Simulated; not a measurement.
**Trial inputs on Sn**

The reference input for the program (plane-wave DFT with PAW):

```yaml
crystal:
  lattice:
    - [-1.8946518192, 1.8946518192, 1.8946518192]
    - [1.8946518192, -1.8946518192, 1.8946518192]
    - [1.8946518192, 1.8946518192, -1.8946518192]
  atoms:
    - { symbol: Sn, position: [0.0, 0.0, 0.0] }
basis:
  ecutwfc: 420
kpoints:
  mp_grid: { grid: [6, 6, 6] }
hamiltonian:
  xc: pbe
scf:
  occupations: { method: gaussian, width: 0.1 }
output:
  forces: true
  stress: true
  eigenvalues: true
```

Command:

```bash
dft run input.yaml --threads 1 --pin off --max-ram 1331MiB --backend cpu --events-out ev --progress --plain --runs-dir out
```

The run converges in 6 SCF iterations on 16 irreducible k-points: pressure 0.74 GPa, no gap.

These settings were drawn at random to show what each does; none of the numbers is a converged property of the crystal. Each trial's input is given as a difference from the reference's; energies are extrapolated to zero smearing where there is one, and pressure is positive in compression. Charged cells sit in a uniform background, and their pressures hang on that convention.

Question: Trial 1 (strained):

```diff
 crystal:
   lattice:
-    - [-1.8946518192, 1.8946518192, 1.8946518192]
-    - [1.8946518192, -1.8946518192, 1.8946518192]
-    - [1.8946518192, 1.8946518192, -1.8946518192]
+    - [-1.9206997094, 1.8255925592, 1.8717101554]
+    - [1.9105090687, -1.8792337824, 1.9151607379]
+    - [1.9413681672, 1.8999022402, -1.9253513786]
 scf:
+  max_iter: 100
```

What does the program give?

Answer: The run converges in 6 SCF iterations on 112 irreducible k-points: energy 2.20 meV per atom above the reference, pressure 0.84 GPa, no gap.

Question: Trial 2 (volume scaled):

```diff
 crystal:
   lattice:
-    - [-1.8946518192, 1.8946518192, 1.8946518192]
-    - [1.8946518192, -1.8946518192, 1.8946518192]
-    - [1.8946518192, 1.8946518192, -1.8946518192]
+    - [-1.9257172065, 1.9257172065, 1.9257172065]
+    - [1.9257172065, -1.9257172065, 1.9257172065]
+    - [1.9257172065, 1.9257172065, -1.9257172065]
 hamiltonian:
-  xc: pbe
+  xc: revpbe
 scf:
-  occupations: { method: gaussian, width: 0.1 }
+  occupations: { method: fermi_dirac, width: 0.019 }
+  max_iter: 15
+  convergence: { dr2_threshold: "1e-19 eV" }
```

How does this run end?

Answer: The run converges in 10 SCF iterations on 16 irreducible k-points: pressure -0.67 GPa, no gap.

Question: Trial 3:

```diff
 kpoints:
-  mp_grid: { grid: [6, 6, 6] }
+  mp_grid: { grid: [2, 2, 2] }
```

What happens?

Answer: The run converges in 6 SCF iterations on 3 irreducible k-points: energy 1.63 eV per atom below the reference, pressure -3.63 GPa, no gap.

Question: Trial 4:

```diff
 crystal:
   atoms:
-    - { symbol: Sn, position: [0.0, 0.0, 0.0] }
+    - { symbol: Sn, position: [0.0, 0.0, 0.0], spin: 1.0 }
+total_charge: 0.1
 kpoints:
-  mp_grid: { grid: [6, 6, 6] }
+  mp_grid: { kspacing: 1.2 }
 scf:
+  lower_state_search: "off"
+  mixing:
+    algorithm: anderson
+    ndim: 1
+    preconditioner: none
+    globalisation: backtrack
+  max_iter: 85
 output:
+  populations: true
+magnetization:
+  spin_polarized: true
+  magnetic_field: 300
+accuracy: medium
```

How does this run end?

Answer: The run converges in 24 SCF iterations on 3 irreducible k-points: pressure -2.30 GPa (with the neutralising background of the charged cell), no gap, cell moment 0.35 μB (in the typed magnetic field). It warns that the state wasn't tested for a lower one.

Question: Trial 5:

```diff
 hamiltonian:
-  xc: pbe
+  xc: rpbe
 scf:
+  n_extra_bands: 20
```

What happens?

Answer: The run converges in 6 SCF iterations on 16 irreducible k-points: pressure 2.18 GPa, no gap.

Question: Trial 6:

```diff
 basis:
-  ecutwfc: 420
+  ecutwfc: 500
 hamiltonian:
-  xc: pbe
+  xc: r2scan
 scf:
-  occupations: { method: gaussian, width: 0.1 }
+  occupations: { method: tetrahedron_uncorrected }
```

What happens?

Answer: The run converges in 6 SCF iterations on 16 irreducible k-points: pressure 2.58 GPa, no gap. It warns that the printed bands weren't solved further after the SCF.

Question: Trial 7 (strained):

```diff
 crystal:
   lattice:
-    - [-1.8946518192, 1.8946518192, 1.8946518192]
-    - [1.8946518192, -1.8946518192, 1.8946518192]
-    - [1.8946518192, 1.8946518192, -1.8946518192]
+    - [-1.8529821763, 1.885079123, 2.0254368311]
+    - [1.8094966464, -1.6366509075, 1.7335230857]
+    - [2.1574669478, 1.941135679, -1.7770086156]
 basis:
-  ecutwfc: 420
+  ecutwfc: 320
 hamiltonian:
-  xc: pbe
+  xc: revpbe
+  dispersion: d3bjatm
 scf:
-  occupations: { method: gaussian, width: 0.1 }
+  occupations: { method: cold, width: "0.02 Ry" }
```

What happens?

Answer: The run converges in 5 SCF iterations on 112 irreducible k-points: pressure -2.27 GPa, no gap. It warns that the cutoff lies under the recommended one, 420 eV for these potentials.

Question: Trial 8:

```diff
 crystal:
   atoms:
-    - { symbol: Sn, position: [0.0, 0.0, 0.0] }
+    - { symbol: Sn, position: [0.0, 0.0] }
 kpoints:
-  mp_grid: { grid: [6, 6, 6] }
+  mp_grid: { grid: [4, 4, 4] }
 scf:
+  max_iter: 86
+dielectric:
+  field_mesh: kpoints
```

How does this run end?

Answer: The program refuses the input:

```text
Error: YAML parse error: error: line 7 column 21: invalid length 2, expected an array of length 3
```

Next try, with these keys changed back:

```diff
 crystal:
   atoms:
-    - { symbol: Sn, position: [0.0, 0.0] }
+    - { symbol: Sn, position: [0.0, 0.0, 0.0] }
```

The program refuses the input:

```text
Error: dielectric: with output.stress: true / relax.cell: / md.ensemble: npt_langevin / elastic: — a dielectric run assembles no stress — the request is not carried onto its reference SCF, so the run would end without the tensor the deck asked for; drop the stress request and compute the stress in a separate scf run of the same crystal
```

Next try, with these keys changed back:

```diff
-dielectric:
-  field_mesh: kpoints
```

The run converges in 6 SCF iterations on 8 irreducible k-points: energy 141 meV per atom above the reference, pressure 0.79 GPa, no gap.

Wall-clock times, where recorded: PBE single point (5 runs), 2.1 to 6.5 s each; RPBE single point, 3.6 s; revPBE single point, 4 s; revPBE+D3(BJ)+ATM single point, 4.2 s; r2SCAN single point, 5 s. They ran on one thread (processor not recorded). This isn't a like-for-like benchmark. The program was a development build.
